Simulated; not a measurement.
A surface is cut from this relaxed crystal of CaSi:

```cif
data_structure
_symmetry_space_group_name_H-M 'Cmcm'
_symmetry_Int_Tables_number 63
_cell_length_a 4.5362
_cell_length_b 10.7591
_cell_length_c 3.8962
_cell_angle_alpha 90.000
_cell_angle_beta 90.000
_cell_angle_gamma 90.000
_cell_volume 190.15
loop_
_atom_site_label
_atom_site_type_symbol
_atom_site_symmetry_multiplicity
_atom_site_Wyckoff_symbol
_atom_site_fract_x
_atom_site_fract_y
_atom_site_fract_z
_atom_site_occupancy
Ca1 Ca 4 c 0.00000 0.36071 0.75000 1
Si1 Si 4 c 0.00000 0.06912 0.75000 1
```

Miller indices refer to the conventional cell of Cmcm (No. 63), a = 4.536 Å, b = 10.759 Å, c = 3.896 Å, α = 90.00°, β = 90.00°, γ = 90.00°.

The (010) slab of 12 planes, 13.8 Å thick with 15 Å of vacuum as cut; outer planes Ca (top) and Ca (bottom).

Level of theory: DFT PBE, scalar-relativistic, plane waves, PAW. Plane waves to 420 eV, a k mesh through Γ of 9×8×1 on the computed 12-atom cell and Gaussian smearing (0.10 eV); no spin polarisation. The cell repeats along c with a dipole correction in the vacuum.

Results for the relaxed slab:

| Quantity | Value |
| --- | --- |
| Surface energy (mean of both faces) | 0.50 J/m² |
| Work function | 2.06 eV |

Relaxation lowers the energy by 0.012 J/m² a face; the largest move is 0.080 Å.

```csv
plane (bottom to top),atoms,"spacing to next, bulk (Å)",relaxed (Å),change (%)
1,Ca,0.755,0.648,-14.1
2,Si,1.487,1.497,+0.7
3,Si,0.755,0.785,+4.0
4,Ca,2.382,2.374,-0.3
5,Ca,0.755,0.748,-0.9
6,Si,1.487,1.491,+0.2
7,Si,0.755,0.748,-0.9
8,Ca,2.382,2.374,-0.3
9,Ca,0.755,0.785,+4.0
10,Si,1.487,1.497,+0.7
11,Si,0.755,0.648,-14.1
12,Ca,,,
```

In some of the runs charge leaks into the vacuum, so their work functions can be off.

Wall-clock times, where recorded: PBE single point (2 runs, 4 to 12 atoms), 14 to 72 s each on one thread (processor not recorded); PBE cell relaxation (4 atoms), 59 s on 2 threads of Arm Neoverse V1; PBE relaxation (12 atoms), 4.3 min on one thread (processor not recorded). The times give a sense of scale, and aren't a controlled comparison. Some hosts were shared, and the program was a development build.
